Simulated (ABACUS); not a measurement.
ZnS:

```
Zn S
1.0
    -2.70200    0.00000    2.70200
     0.00000    2.70200    2.70200
    -2.70200    2.70200    0.00000
Zn S
1 1
Direct
  0.25000 0.25000 0.25000
  0.00000 0.00000 0.00000
```

Base run:

```yaml
Program: ABACUS 3.10.1
Functional: BP86
Potentials_or_basis: PseudoDojo NC SR 0.4.1 PBE standard
Cutoff: 1143 eV
Density_cutoff: 4572 eV
Basis: plane waves
k_mesh: 7 × 7 × 7
Occupations: fermi-dirac, width 0.05 eV
Spin: no spin polarisation
```

Its results: band gap on the k mesh 2.05 eV, direct.

Task: The run is repeated on the same cell with these changes: functional from BP86 to PBE; potentials or basis from PseudoDojo NC SR 0.4.1 PBE standard to GBRV ultrasoft 1.5 PBE; cutoff from 1143 eV to 544 eV; density cutoff from 4572 eV to 4354 eV. What comes out?

Result: Band gap on the k mesh 2.10 eV, direct.

Time and hardware: of two timed runs behind this, the shorter needed 5.6 s of wall time and the longer 17 s, on 4 MPI ranks of Intel Xeon 6975P-C (Granite Rapids) or Intel Xeon Platinum 8488C (Sapphire Rapids). Shared hosts.
